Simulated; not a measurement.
# Ni2Ge: one candidate structure

Where does Ni2Ge go from the start given, structure listed in a database for this formula (P6_3/mmc, No. 194)?

Program: an electronic-structure code. Level of theory: DFT r2SCAN, scalar-relativistic, plane waves, PAW. These are calculated values, not measurements.

1 further run of the same task is left out (it didn't finish).

### 1 The system as given

It takes space group P6_3/mmc (No. 194, hexagonal). Conventional cell: a = 3.980 Å, b = 3.980 Å, c = 5.024 Å, α = 90.00°, β = 90.00°, γ = 120.00°. Ni (site symmetry -6m2) has 5 Ge at 2.30 to 2.51 Å and 6 Ni at 2.62 Å as nearest neighbours. Ni (site symmetry -3m) is surrounded by 8 Ni at 2.51 to 2.62 Å and 6 Ge at 2.62 Å. Ge (site symmetry -6m2) is surrounded by 11 Ni at 2.30 to 2.62 Å.

Structure file:

```xyz
6
Lattice="3.9798 0.0000 0.0000 -1.9899 3.4466 0.0000 0.0000 0.0000 5.0239" Properties=species:S:1:pos:R:3 pbc="T T T"
Ni    1.9899    1.1489    1.2560
Ni    0.0000    2.2977    3.7679
Ni    0.0000    0.0000    0.0000
Ni    0.0000    0.0000    2.5119
Ge    1.9899    1.1489    3.7679
Ge    0.0000    2.2977    1.2560
```

### 2 Probe: one point at the start

File input.yaml:

```yaml
crystal:
  lattice:
    - [3.9798102787, 0.0, 0.0]
    - [-1.9899051393, 3.4466168036, 0.0]
    - [0.0, 0.0, 5.02387811]
  atoms:
    - { symbol: Ni, position: [0.66666667, 0.33333333, 0.25], spin: 2.0 }
    - { symbol: Ni, position: [0.33333333, 0.66666667, 0.75], spin: 2.0 }
    - { symbol: Ni, position: [0.0, 0.0, 0.0], spin: 2.0 }
    - { symbol: Ni, position: [0.0, 0.0, 0.5], spin: 2.0 }
    - { symbol: Ge, position: [0.66666667, 0.33333333, 0.75] }
    - { symbol: Ge, position: [0.33333333, 0.66666667, 0.25] }
basis:
  ecutwfc: 500
kpoints:
  mp_grid: { grid: [6, 6, 4] }
hamiltonian:
  xc: r2scan
scf:
  occupations: { method: gaussian, width: 0.1 }
  lower_state_search: "off"
output:
  forces: true
  stress: true
  eigenvalues: true
  populations: true
magnetization:
  spin_polarized: true
```

Started as:

```bash
$ dft run input.yaml --threads 1 --pin off --max-ram 3072MiB --backend cpu --events-out ev --progress --plain --runs-dir out
```

Log (excerpt; [...] marks lines left out):

```text
[...]
this state was not tested for a lower state beside it, because the mixer in use, unlike msr1, does not test its closes by its own steps (another_mixer; see scf.mixing.algorithm and scf.lower_state_search)
SCF converged after 28 iterations
Magnetization: -0.0000 μB (50.0000 up, 50.0000 down)
Absolute magnetization: 0.0001 μB (∫|ρ↑−ρ↓|, with the PAW one-centre terms)
Spin contamination: 0.0000 ħ² per cell (⟨S²⟩ above its minimum at these occupations)
Per-site moments (μB) at R_I (Å): [(-8.08962452277525e-6, 0.9478196209895361), (-8.089624522947617e-6, 0.9478196209895361), (-1.0755127606730739e-5, 1.0361748601875), (-1.0755127606650396e-5, 1.0361748601875), (2.9142128182904296e-7, 0.9478196209895361), (2.914212818633538e-7, 0.9478196209895361)]
Free energy (F): -31988.382876 eV
[...]
E sigma→0 (E₀):  -31988.376696 eV
Entropy (-TS):   -0.012361 eV (-2.060 meV/atom)
Fermi energy:    18.047046 eV
[...]
--- Forces (eV/Å), atoms counted from 1 ---
  atom   1  Ni    -0.00000000     0.00000000     0.00000000
  atom   2  Ni     0.00000000    -0.00000000     0.00000000
  atom   3  Ni     0.00000000    -0.00000000    -0.00000000
  atom   4  Ni     0.00000000     0.00000000     0.00000000
  atom   5  Ge    -0.00000000     0.00000000     0.00000000
  atom   6  Ge     0.00000000    -0.00000000     0.00000000
[...]
--- Stress (GPa, compression-positive) ---
        0.016698      -0.000000       0.000000
        0.000000       0.016698       0.000000
        0.000000       0.000000       0.581866
  P = ⅓ Tr σ = 0.2051 GPa (2.051 kbar)
--- Band table (eV; the first three rows and the last of 42) ---
[...]
--- Löwdin populations: 6 sites ---
  site symbol       q [e]    m [muB]
     0     Ni     17.5565    -0.0000
     1     Ni     17.5565    -0.0000
     2     Ni     17.5354    -0.0000
     3     Ni     17.5354    -0.0000
     4     Ge     14.5645    -0.0000
     5     Ge     14.5645    -0.0000
  spilling = 0.006871 (of n_electrons = 100.000000)
```

Wall time 55 s (1 thread of Intel Xeon Platinum 8488C (Sapphire Rapids), shared host); peak memory 0.65 GiB.

Site by site:

```csv
atom,Löwdin electrons
Ni1,17.56
Ni2,17.56
Ni3,17.54
Ni4,17.54
Ge5,14.56
Ge6,14.56
```

The Löwdin counts miss 0.69 of the 100 electrons, which the atomic orbitals do not span, so they are no charges.

Read-out: pressure 0.2 GPa, largest force 0.00 eV/Å, gap on this mesh none (metal). The gap decides the next run's mesh: 12×12×8 points.

### 3 Relaxing cell and atoms

File input.yaml:

```yaml
crystal:
  lattice:
    - [3.9798102787, 0.0, 0.0]
    - [-1.9899051393, 3.4466168036, 0.0]
    - [0.0, 0.0, 5.02387811]
  atoms:
    - { symbol: Ni, position: [0.66666667, 0.33333333, 0.25] }
    - { symbol: Ni, position: [0.33333333, 0.66666667, 0.75] }
    - { symbol: Ni, position: [0.0, 0.0, 0.0] }
    - { symbol: Ni, position: [0.0, 0.0, 0.5] }
    - { symbol: Ge, position: [0.66666667, 0.33333333, 0.75] }
    - { symbol: Ge, position: [0.33333333, 0.66666667, 0.25] }
basis:
  ecutwfc: 500
kpoints:
  mp_grid: { grid: [12, 12, 8] }
hamiltonian:
  xc: r2scan
scf:
  occupations: { method: gaussian, width: 0.1 }
output:
  forces: true
  stress: true
  eigenvalues: true
  write_density: true
  write_potential: true
  elf: true
  volumetric_format: npy
relax:
  adjacent_minimum: "off"
  f_tol: 0.01
  max_steps: 80
  cell: { stress_tol: 0.05 }
```

Started as:

```bash
$ dft run input.yaml --threads 1 --pin off --max-ram 3072MiB --backend cpu --events-out ev --progress --plain --runs-dir out
```

Log:

```text
Warning: RAYON_NUM_THREADS=1 ignored (pool sized by the plan → 1); use --threads N
Engine: dft, x86_64-unknown-linux-gnu
Pseudopotentials: kind: paw
Pseudopotential: Ni, paw, valence charge 18, recommended cutoff 500 eV (meta_gga), Ni.paw
Pseudopotential: Ge, paw, valence charge 14, recommended cutoff 500 eV (meta_gga), Ge.paw
Functional definition: r2SCAN
  parameter k0 = 0.174
  parameter k1 = 0.065
  parameter a1 = 4.9479
  exchange = r2scan_x(k0 = k0, k1 = k1, a1 = a1)
  correlation = r2scan_c
Crystal: 6 atoms, lattice volume = 68.912 Å³
Basis set: ecut = 500 eV, 1789 PW (Γ), exchange–correlation on 120×120×160 points (64 copies of the dense FFT grid, shifted against one another)
Bands: 60, of which v1, the nominal top of the filled ones, is band 50 counted from 1 (49 counted from 0)
Symmetry: 24 space group operations
Space group: P63/mmc (ITA 194), of the structure as read, at distance tolerance 4.1e-5 Å
k-points: 95 of 1152
Non-local potential: Ni, projectors of the file, l = 0: 3, l = 1: 2, l = 2: 3, l = 3: 1
Non-local potential: Ge, projectors of the file, l = 0: 2, l = 1: 2, l = 2: 3, l = 3: 1
PAW form: soft (Blöchl's): semilocal exchange-correlation on the pseudo side does not see the compensation charge
PAW frozen core: Ni, regenerated for the run's functional (the file was generated under x = pbe(κ = 0.804, μ = 0.2195149727645171), c = pbe(β = 0.06672455060314922))
PAW frozen core: Ge, regenerated for the run's functional (the file was generated under x = pbe(κ = 0.804, μ = 0.2195149727645171), c = pbe(β = 0.06672455060314922))
PAW one-centre angular grid: Ni, 590 points (default); XC on 160 Gauss nodes
PAW one-centre angular grid: Ge, 590 points (default); XC on 160 Gauss nodes
Initial density: superposition of atomic densities (neutral atoms: chi_scale 0, normalization atom), corrected by the library's trained network
Initial wavefunctions: pseudopotential atomic-orbital guess
Functional: x = r2scan, c = r2scan; τ floored in thin density (d = 2e-4 eV/Å³)
SCF iter   1: F=—  HF=-31988.102980 eV  |F-HF|=—  |Δ(HF+E_count)|=         —  Δρ=2.87e-2  dr2=3.90e-1  dr2_τ=1.88e-1  ethr=1.77e-3  ⟨swp⟩=5.3  Hψ=18380  notcnv=0  defer=122
preconditioner: auto → Kerker (q_TF=auto, 2.903 Å⁻¹)  [metal: Δε(μ)=0.013 eV  Ē_g=15.099 eV  σ=0.100 eV  W_gap=0.07  n_scr=22 (ndim 8)  ℏωp=36.9 eV  f_vac=0.000  D(μ)=3.52/eV (n_scr^D=22)]
SCF iter   2: F=—  HF=-31988.386157 eV  |F-HF|=—  |Δ(HF+E_count)|=   2.83e-1  Δρ=2.70e-2  dr2=3.61e-1  dr2_τ=3.82e-3  ethr=3.90e-4  ⟨swp⟩=2.7  Hψ=11809  notcnv=0  defer=327
SCF iter   3: F=—  HF=-31988.371671 eV  |F-HF|=—  |Δ(HF+E_count)|=   1.45e-2  Δρ=2.24e-2  dr2=2.59e-1  dr2_τ=1.27e-3  ethr=3.61e-4  ⟨swp⟩=2.2  Hψ=7539  notcnv=0  defer=327
SCF iter   4: F=—  HF=-31988.356682 eV  |F-HF|=—  |Δ(HF+E_count)|=   1.50e-2  Δρ=9.62e-3  dr2=4.67e-2  dr2_τ=3.37e-4  ethr=2.59e-4  ⟨swp⟩=2.0  Hψ=6825  notcnv=0  defer=329
SCF iter   5: F=—  HF=-31988.351555 eV  |F-HF|=—  |Δ(HF+E_count)|=   5.13e-3  Δρ=1.29e-3  dr2=2.41e-4  dr2_τ=4.46e-5  ethr=4.67e-5  ⟨swp⟩=1.9  Hψ=6261  notcnv=0  defer=329
SCF iter   6: F=—  HF=-31988.352149 eV  |F-HF|=—  |Δ(HF+E_count)|=   5.94e-4  Δρ=8.30e-4  dr2=1.30e-4  dr2_τ=5.74e-6  ethr=2.41e-7  ⟨swp⟩=2.0  Hψ=10218  notcnv=0  defer=327
SCF iter   7: F=—  HF=-31988.352424 eV  |F-HF|=—  |Δ(HF+E_count)|=   2.76e-4  Δρ=5.64e-4  dr2=1.41e-4  dr2_τ=1.01e-6  ethr=1.30e-7  ⟨swp⟩=2.0  Hψ=10131  notcnv=0  defer=327
SCF iter   8: F=—  HF=-31988.352424 eV  |F-HF|=—  |Δ(HF+E_count)|=   4.24e-7  Δρ=1.34e-4  dr2=1.09e-5  dr2_τ=1.48e-7  ethr=1.30e-7  ⟨swp⟩=2.0  Hψ=6077  notcnv=0  defer=327
SCF iter   9: F=—  HF=-31988.352409 eV  |F-HF|=—  |Δ(HF+E_count)|=   1.50e-5  Δρ=3.14e-5  dr2=5.20e-7  dr2_τ=1.31e-8  ethr=1.09e-8  ⟨swp⟩=1.0  Hψ=5401  notcnv=0  defer=327
SCF iter  10: F=—  HF=-31988.352409 eV  |F-HF|=—  |Δ(HF+E_count)|=   4.34e-8  Δρ=2.00e-5  dr2=1.89e-7  dr2_τ=2.23e-9  ethr=1.00e-10  ⟨swp⟩=14.0  Hψ=44799  notcnv=0
SCF iter  11: F=-31988.352409 eV  HF=-31988.352409 eV  |F-HF|=5.07e-8  |Δ(HF+E_count)|=   7.67e-9  Δρ=9.91e-6  dr2=5.71e-8  dr2_τ=2.16e-10  ethr=1.00e-10  ⟨swp⟩=7.3  Hψ=34785  notcnv=0
SCF 1 converged in 11 iterations: F = -31988.352409 eV  dr2 = 5.71e-8
relax step   1: F+E_penalty+E_count = -31988.35240888 eV  Δ(F+E_penalty+E_count) = +0.000e0 eV  max|allowed force component| = 4.626e-17 eV/Å  Δτ_max = 0.0000 Å  P = +0.312 GPa  Ω = 68.912 Å³  (11 SCF iters, dr2 threshold 1.00e-7 eV, accepted)
[... 11 lines left out ...]
relax step   2: F+E_penalty+E_count = -31988.35261586 eV  Δ(F+E_penalty+E_count) = -2.070e-4 eV  max|allowed force component| = 6.939e-17 eV/Å  Δτ_max = 0.0000 Å  P = +0.111 GPa  Ω = 68.991 Å³  energy of the carried Pulay correction = -7.896e-5 eV  (5 SCF iters, dr2 threshold 6.00e-7 eV, accepted)
[... 11 lines left out ...]
relax step   3: F+E_penalty+E_count = -31988.35269096 eV  Δ(F+E_penalty+E_count) = -7.510e-5 eV  max|allowed force component| = 9.560e-17 eV/Å  Δτ_max = 0.0000 Å  P = +0.011 GPa  Ω = 69.039 Å³  energy of the carried Pulay correction = -1.248e-4 eV  (6 SCF iters, dr2 threshold 3.50e-7 eV, accepted)
[... 12 lines left out ...]
relax step   4: F+E_penalty+E_count = -31988.35280924 eV  Δ(F+E_penalty+E_count) = -1.183e-4 eV  max|allowed force component| = 9.406e-17 eV/Å  Δτ_max = 0.0000 Å  P = +0.011 GPa  Ω = 69.039 Å³  stress off target by 1.41e-2 GPa  SCF on the basis re-selected at this cell (its energy is not comparable with the rows above)  (8 SCF iters)
basis re-selected at this cell: Δ(F+E_penalty+E_count) = -1.183e-4 eV, ΔP = +0.001 GPa vs the last step (what re-selecting the basis moved, of the pressure what is left beyond the Pulay correction that the steps carried, after the strain that the cell walked since its last selection, with what the two solves' SCF thresholds leave and, on support functions, any second-order correction that the steps lacked; it is no measure of the basis error at this ecutwfc). This SCF's stress stands 1.41e-2 GPa from its target on what of the cell is left free (relax.cell.stress_tol is 5.00e-2 GPa) and its largest allowed force component is 9.41e-17 eV/Å (relax.f_tol is 1.00e-2 eV/Å): within both
SCF converged after 8 iterations
Free energy (F): -31988.352809 eV
Harris-Foulkes:  -31988.352809 eV  (|F-HF|=2.22e-10)
Internal energy: -31988.334363 eV  (E = F + TS)
E sigma→0 (E₀):  -31988.343586 eV
Entropy (-TS):   -0.018446 eV (-3.074 meV/atom)
Fermi energy:    18.039252 eV
--- Per-component energies (eV) ---
  E_band       = -1301.687318
  E_kinetic    = 1367.206877
  E_local      = -17846.410394  (includes V_loc(G=0)·N_el)
  E_nonlocal   = 3425.773469
  E_hartree    = 7627.092890
  E_xc         = -455.758829
  E_vxc        = -607.837807  (∫ρ·V_xc dr)
  E_paw        = -10668.770077  (= ΣΔE_a)
  E_vpaw       = -2937.295339  (= ΣTr[D̂ρ^β])
  E_aug_tail   = 0.000955  (compensation charges beyond the density's cutoff)
  E_vtau       = 42.689932  (kinetic-family band-sum trace: ∫τ·v_τ [+ j·A + Jᵃ·Aᵃ] dr)
  E_ewald      = -15434.097450
  E_core_change = -3.371806  (= ΣΔE_core)
  E_smearing   = -0.018446  (= −TS)
  E_closure    = 0.000000  (closes the sum)
  Σ components = -31988.352809   (vs F -31988.352809, Δ=0.00e0)
--- Forces (eV/Å), atoms counted from 1 ---
  atom   1  Ni    -0.00000000     0.00000000     0.00000000
  atom   2  Ni    -0.00000000    -0.00000000     0.00000000
  atom   3  Ni    -0.00000000     0.00000000     0.00000000
  atom   4  Ni    -0.00000000     0.00000000     0.00000000
  atom   5  Ge    -0.00000000     0.00000000     0.00000000
  atom   6  Ge     0.00000000    -0.00000000     0.00000000
  max |Σ_I F_I| component: 9.25e-18 eV/Å
--- Stress (GPa, compression-positive) ---
        0.014065       0.000000       0.000000
       -0.000000       0.014065       0.000000
        0.000000       0.000000       0.006130
  P = ⅓ Tr σ = 0.0114 GPa (0.114 kbar)
--- Band table (eV; the first three rows and the last of 95) ---
  k-point 0: bands = ["-88.9692", "-88.9686", "-88.6873", "-88.6775", "-47.9629", "-47.9629", "-47.9611", "-47.9611", "-47.8359", "-47.8326", "-47.6979", "-47.6161", "-47.6161", "-47.6091", "-47.6091", "-47.5901", "-7.5190", "-7.5092", "-7.4879", "-7.4879", "-7.4527", "-7.4527", "-7.4491", "-7.4491", "-7.4488", "-7.4488", "4.4720", "8.7700", "11.4247", "12.9648", "12.9648", "14.1411", "14.1411", "14.4443", "14.5737", "14.5737", "15.0156", "15.0156", "16.0518", "16.0518", "16.3262", "16.7576", "16.7576", "16.7790", "16.7790", "16.9935", "17.4307", "17.4307", "18.1492", "20.4885", "20.8437", "20.8437", "21.0374", "21.0374", "21.3980", "22.7667", "22.7667", "22.8690", "27.1320", "27.1320"]
[... 3 lines left out ...]
--- Relaxed structure (3 steps of the walk, 3 accepted, 1 SCFs on fresh bases) ---
  F+E_penalty+E_count = -31988.35280924 eV   max|allowed force component| = 9.406e-17 eV/Å   (the final SCF, on the basis selected at the relaxed cell)
  cell:  # Å, volume = 69.0391 Å³
    - [3.978140523816254, -2.8855479213650023e-11, 0.0]
    - [-1.9890702618831377, 3.4451707534636378, 0.0]
    - [0.0, 0.0, 5.037375545164648]
  atoms:
    - { symbol: Ni, position: [0.6666666666666665, 0.3333333333333333, 0.25] }
    - { symbol: Ni, position: [0.3333333333333333, 0.6666666666666666, 0.75] }
    - { symbol: Ni, position: [-1.2230429659953087e-35, -5.45691926899133e-38, 3.136391523709885e-36] }
    - { symbol: Ni, position: [-3.683124702336661e-36, -4.3837251378912134e-36, 0.5] }
    - { symbol: Ge, position: [0.6666666666666665, 0.3333333333333333, 0.75] }
    - { symbol: Ge, position: [0.3333333333333333, 0.6666666666666666, 0.25] }
```

It took 2.4 min on 1 thread of Intel Xeon Platinum 8488C (Sapphire Rapids), shared host; peak memory 0.82 GiB.

The steps of the relaxation:

| step | energy from step 1 (eV/cell) | largest force component (eV/Å) | pressure (GPa) | volume (Å³) |
| --- | --- | --- | --- | --- |
| 1 | 0.0000 | 0.0000 | 0.31 | 68.91 |
| 2 | -0.0002 | 0.0000 | 0.11 | 68.99 |
| 3 | -0.0003 | 0.0000 | 0.01 | 69.04 |
| 4 | -0.0004 | 0.0000 | 0.01 | 69.04 |

Step 1 is the start. Step 4 repeats the geometry before it on a plane-wave basis chosen anew for that cell, so its energy need not be comparable with the rows above.

|  | before | after | change |
| --- | --- | --- | --- |
| a (Å) | 3.980 | 3.978 | 0.0 % |
| b (Å) | 3.980 | 3.978 | 0.0 % |
| c (Å) | 5.024 | 5.037 | +0.3 % |
| volume (Å³/atom) | 11.49 | 11.51 | +0.2 % |
| shortest distance (Å) | 2.298 | 2.297 | 0.0 % |
| space group (0.01 Å) | P6_3/mmc | P6_3/mmc | same |

Forces and stress were held to the start's 24 operations: a distortion of lower symmetry was not tested.

Density in a lattice plane of the grid's cell (edges 3.98 and 5.04 Å, at 0.333 of the third edge), which holds Ni and Ge.

Values in e/Å³, 12 rows by 10 columns:
```
 0.24  0.27  0.27  0.24  0.25  0.35  0.57  0.66  0.41  0.27
 0.29  0.28  0.28  0.28  0.36  0.80  5.20  8.36  1.40  0.42
 0.35  0.31  0.30  0.30  0.41  1.40 21.37 38.34  3.46  0.56
 0.29  0.28  0.28  0.28  0.36  0.80  5.20  8.36  1.40  0.42
 0.24  0.27  0.27  0.24  0.25  0.35  0.57  0.66  0.41  0.27
 0.22  0.27  0.29  0.23  0.20  0.24  0.31  0.35  0.26  0.21
 0.24  0.28  0.29  0.25  0.23  0.34  0.73  0.88  0.44  0.25
 0.29  0.31  0.32  0.29  0.34  1.18  8.61 12.59  2.46  0.42
 0.33  0.34  0.34  0.31  0.41  2.45 27.87 44.32  6.05  0.58
 0.29  0.31  0.32  0.29  0.34  1.18  8.61 12.59  2.46  0.42
 0.24  0.28  0.29  0.25  0.23  0.34  0.73  0.88  0.44  0.25
 0.22  0.27  0.29  0.23  0.20  0.24  0.31  0.35  0.26  0.21
```
Columns run along the first of these edges and rows up along the second, over one cell in 10 and 12 even steps from the bottom left corner. Atoms in the plane (fractional): Ni at (0.67, 0.25), Ge at (0.67, 0.75).

ELF in the same plane.

Ten even steps from ' ' (0.02) to '@' (0.66):
```
----::::::----==++++++++++++++++++==
==----------==++++++==========++++++
++==------==++**++++--::..::--==++**
**==------==++**++==..      ..==++**
**==--::--==++**++--..      ..--++**
**==------==++**++==..      ..==++**
++==------==++**++++--::..::--==++**
==----------==++++++==========++++++
----::::::----==++++++++++++++++++==
--::::::::::----====++++++++++====--
--------------------::::::::::------
==============--::::::------::::::--
++++++++++++++--::::--==++==--::::--
************++--::--++##%%##++--::--
************++--::--++%%@@%%++--::--
************++--::--++##%%##++--::--
++++++++++++++--::::--==++==--::::--
==============--::::::------::::::--
--------------------::::::::::------
--::::::::::----====++++++++++====--
```
Columns run along the first of these edges and rows up along the second, over one cell in 18 and 20 even steps from the bottom left corner. Atoms in the plane (fractional): Ni at (0.67, 0.25), Ge at (0.67, 0.75).

Both are smooth fields of the valence electrons: close to the nuclei they are not physical.

Maxima of ELF outside the ion cores: 0.47 beside Ge, off the lines to its neighbours, 1.2 Å from Ge.

### 4 Results

Formation energies count from the elements, computed with the same settings in runs not shown here.

```
                          quantity                                                                       value
                              cell  a = 3.978 Å, b = 3.978 Å, c = 5.037 Å, α = 90.00°, β = 90.00°, γ = 120.00°
                       space group                                                          P6_3/mmc (No. 194)
                            volume                                                               11.51 Å³/atom
                   gap on the mesh                                                                none (metal)
formation energy from the elements                                                              -0.229 eV/atom
```

The space group stayed P6_3/mmc, and from the first guess the volume went from 11.49 to 11.51 Å³/atom. With -0.23 eV/atom it lies under the elements, which doesn't yet make it stable against other compounds of them. A spin-polarised run here lost its starting moments, which speaks against magnetism, though one start doesn't rule it out.
